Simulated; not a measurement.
Geometry optimisation: input, command and trajectory.

```yaml
crystal:
  lattice:
    - [7.658496775, 0.0, 0.0]
    - [-3.8292483875, 6.6324527619, 0.0]
    - [0.0, 0.0, 5.2692470142]
  atoms:
    - { symbol: Ti, position: [0.3333333333, 0.6666666667, 0.0] }
    - { symbol: Ti, position: [0.6666666667, 0.3333333333, 0.5] }
    - { symbol: Ti, position: [0.6666666667, 0.3333333333, 0.0] }
    - { symbol: Ti, position: [0.3333333333, 0.6666666667, 0.5] }
    - { symbol: Ti, position: [0.2505473385, 0.0, 0.25] }
    - { symbol: Ti, position: [0.2505473385, 0.2505473385, 0.75] }
    - { symbol: Ti, position: [0.0, 0.2505473385, 0.25] }
    - { symbol: Ti, position: [0.7494526615, 0.0, 0.75] }
    - { symbol: Ti, position: [0.7494526615, 0.7494526615, 0.25] }
    - { symbol: Ti, position: [0.0, 0.7494526615, 0.75] }
    - { symbol: Ge, position: [0.610509635, 0.0, 0.25] }
    - { symbol: Ge, position: [0.610509635, 0.610509635, 0.75] }
    - { symbol: Ge, position: [0.0, 0.610509635, 0.25] }
    - { symbol: Ge, position: [0.389490365, 0.0, 0.75] }
    - { symbol: Ge, position: [0.389490365, 0.389490365, 0.25] }
    - { symbol: Ge, position: [0.0, 0.389490365, 0.75] }
basis:
  ecutwfc: 420
kpoints:
  mp_grid: { grid: [6, 6, 8] }
hamiltonian:
  xc: pbe
scf:
  occupations: { method: gaussian, width: 0.1 }
output:
  forces: true
  stress: true
  eigenvalues: true
relax:
  adjacent_minimum: "off"
  f_tol: 0.01
  max_steps: 30
  cell: { stress_tol: 0.1, fix: [volume] }
```

```bash
dft run input.yaml --threads 4 --pin off --max-ram 10240MiB --backend cpu --events-out ev --progress --plain --runs-dir out
```

Theory: DFT PBE, scalar-relativistic, plane waves, PAW.

The volume is held at 1.03 times that of the relaxed cell.

Of 5 frames 4 are shown, positions in Å and forces in eV/Å; the SCF threshold varies from step to step. Steps run on the plane waves of an earlier cell, with a Pulay correction in the pressure. The basis is chosen afresh for the last frame, the zero of the energies, and at times for earlier ones too; energy and pressure step there, also at an unchanged geometry.

```xyz
16
Lattice="7.6585 0.0000 0.0000 -3.8292 6.6325 0.0000 0.0000 0.0000 5.2692" Properties=species:S:1:pos:R:3:forces:R:3 pbc="T T T" step=1 free_energy_over_end_meV_per_atom=0.25 pressure_GPa=-3.75
Ti    0.0000    4.4216    0.0000    0.0000    0.0000    0.0000
Ti    3.8292    2.2108    2.6346    0.0000    0.0000    0.0000
Ti    3.8292    2.2108    0.0000    0.0000    0.0000    0.0000
Ti    0.0000    4.4216    2.6346    0.0000    0.0000    0.0000
Ti    1.9188    0.0000    1.3173    0.0699    0.0000    0.0000
Ti    0.9594    1.6617    3.9519    0.0349    0.0605    0.0000
Ti   -0.9594    1.6617    1.3173   -0.0349    0.0605    0.0000
Ti    5.7397    0.0000    3.9519   -0.0699    0.0000    0.0000
Ti    2.8698    4.9707    1.3173   -0.0349   -0.0605    0.0000
Ti   -2.8698    4.9707    3.9519    0.0349   -0.0605    0.0000
Ge    4.6756    0.0000    1.3173    0.0187    0.0000    0.0000
Ge    2.3378    4.0492    3.9519    0.0093    0.0162    0.0000
Ge   -2.3378    4.0492    1.3173   -0.0093    0.0162    0.0000
Ge    2.9829    0.0000    3.9519   -0.0187    0.0000    0.0000
Ge    1.4915    2.5833    1.3173   -0.0093   -0.0162    0.0000
Ge   -1.4915    2.5833    3.9519    0.0093   -0.0162    0.0000
16
Lattice="7.6489 0.0000 0.0000 -3.8245 6.6241 0.0000 0.0000 0.0000 5.2825" Properties=species:S:1:pos:R:3:forces:R:3 pbc="T T T" step=2 free_energy_over_end_meV_per_atom=0.16 pressure_GPa=-3.47
Ti    0.0000    4.4161    0.0000    0.0000    0.0000    0.0000
Ti    3.8245    2.2081    2.6412    0.0000    0.0000    0.0000
Ti    3.8245    2.2081    0.0000    0.0000    0.0000    0.0000
Ti    0.0000    4.4161    2.6412    0.0000    0.0000    0.0000
Ti    1.9414    0.0000    1.3206   -0.0729    0.0000    0.0000
Ti    0.9707    1.6813    3.9618   -0.0364   -0.0631    0.0000
Ti   -0.9707    1.6813    1.3206    0.0364   -0.0631    0.0000
Ti    5.7075    0.0000    3.9618    0.0729    0.0000    0.0000
Ti    2.8538    4.9429    1.3206    0.0364    0.0631    0.0000
Ti   -2.8538    4.9429    3.9618   -0.0364    0.0631    0.0000
Ge    4.6762    0.0000    1.3206    0.0323    0.0000    0.0000
Ge    2.3381    4.0497    3.9618    0.0161    0.0280    0.0000
Ge   -2.3381    4.0497    1.3206   -0.0161    0.0280    0.0000
Ge    2.9727    0.0000    3.9618   -0.0323    0.0000    0.0000
Ge    1.4863    2.5744    1.3206   -0.0161   -0.0280    0.0000
Ge   -1.4863    2.5744    3.9618    0.0161   -0.0280    0.0000
16
Lattice="7.6519 0.0000 0.0000 -3.8259 6.6267 0.0000 0.0000 0.0000 5.2784" Properties=species:S:1:pos:R:3:forces:R:3 pbc="T T T" step=3 free_energy_over_end_meV_per_atom=0.00 pressure_GPa=-3.59
Ti    0.0000    4.4178    0.0000    0.0000    0.0000    0.0000
Ti    3.8259    2.2089    2.6392    0.0000    0.0000    0.0000
Ti    3.8259    2.2089    0.0000    0.0000    0.0000    0.0000
Ti    0.0000    4.4178    2.6392    0.0000    0.0000    0.0000
Ti    1.9309    0.0000    1.3196   -0.0026    0.0000    0.0000
Ti    0.9654    1.6722    3.9588   -0.0013   -0.0023    0.0000
Ti   -0.9654    1.6722    1.3196    0.0013   -0.0023    0.0000
Ti    5.7210    0.0000    3.9588    0.0026    0.0000    0.0000
Ti    2.8605    4.9545    1.3196    0.0013    0.0023    0.0000
Ti   -2.8605    4.9545    3.9588   -0.0013    0.0023    0.0000
Ge    4.6765    0.0000    1.3196    0.0102    0.0000    0.0000
Ge    2.3383    4.0500    3.9588    0.0051    0.0088    0.0000
Ge   -2.3383    4.0500    1.3196   -0.0051    0.0088    0.0000
Ge    2.9753    0.0000    3.9588   -0.0102    0.0000    0.0000
Ge    1.4877    2.5767    1.3196   -0.0051   -0.0088    0.0000
Ge   -1.4877    2.5767    3.9588    0.0051   -0.0088    0.0000
16
Lattice="7.6519 0.0000 0.0000 -3.8259 6.6267 0.0000 0.0000 0.0000 5.2783" Properties=species:S:1:pos:R:3:forces:R:3 pbc="T T T" step=5 free_energy_over_end_meV_per_atom=0.00 pressure_GPa=-3.59
Ti    0.0000    4.4178    0.0000    0.0000    0.0000    0.0000
Ti    3.8259    2.2089    2.6392    0.0000    0.0000    0.0000
Ti    3.8259    2.2089    0.0000    0.0000    0.0000    0.0000
Ti    0.0000    4.4178    2.6392    0.0000    0.0000    0.0000
Ti    1.9309    0.0000    1.3196   -0.0007    0.0000    0.0000
Ti    0.9654    1.6722    3.9588   -0.0004   -0.0006    0.0000
Ti   -0.9654    1.6722    1.3196    0.0004   -0.0006    0.0000
Ti    5.7210    0.0000    3.9588    0.0007    0.0000    0.0000
Ti    2.8605    4.9546    1.3196    0.0004    0.0006    0.0000
Ti   -2.8605    4.9546    3.9588   -0.0004    0.0006    0.0000
Ge    4.6771    0.0000    1.3196    0.0046    0.0000    0.0000
Ge    2.3386    4.0505    3.9588    0.0023    0.0040    0.0000
Ge   -2.3386    4.0505    1.3196   -0.0023    0.0040    0.0000
Ge    2.9748    0.0000    3.9588   -0.0046    0.0000    0.0000
Ge    1.4874    2.5762    1.3196   -0.0023   -0.0040    0.0000
Ge   -1.4874    2.5762    3.9588    0.0023   -0.0040    0.0000
```

The run took 2.7 min on 4 threads of Intel(R) Xeon(R) Processor @ 2.70GHz, with other jobs on the host, peak memory 1.6 GiB.